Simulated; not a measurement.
YIn$_{3}$, DFT, PBEsol, all-electron PAW with datasets made for the crystal, scalar-relativistic, run on 1 thread of Arm Neoverse V1 on a shared host.

The cell is COD entry 1539399, as deposited and not checked against the literature; nothing was relaxed. The listed cell was then made from it by scaling, straining or moving an atom.

Command: `dft run input.yaml --threads 1 --pin off --max-ram 4096MiB --backend cpu --events-out ev --progress --plain --runs-dir out`

```yaml
crystal:
  lattice:
    - [4.5378302168, 0.0, 0.0]
    - [0.0, 4.5378302168, 0.0]
    - [0.0, 0.0, 4.5378302168]
  atoms:
    - { symbol: "Y", position: [0.0, 0.0, 0.0] }
    - { symbol: In, position: [0.0, 0.5, 0.5] }
    - { symbol: In, position: [0.5, 0.0, 0.5] }
    - { symbol: In, position: [0.5, 0.5, 0.0] }
kpoints:
  mp_grid: { grid: [8, 8, 8] }
scf:
  occupations: { method: fermi_dirac, width: 0.08 }
hamiltonian:
  xc: pbesol
  pseudopotentials: { kind: all_electron, datasets: crystal }
output:
  forces: true
  stress: true
  eigenvalues: true
  efg: { contact_densities: true }
```

How large is the problem that the program sets up?

35 irreducible k-points, 895 plane waves at Γ, 30 bands.

Estimate the wall time and the peak memory.

15 s of wall time for 9 SCF iterations, with a peak of 0.54 GiB. Times on shared machines scatter by tens of per cent.

And the same cell and mesh by PAW (frozen-core files), asked for forces, stress, eigenvalues, efg, write_density, write_potential, elf, on the same hardware?

9.7 s, peak memory 0.45 GiB.
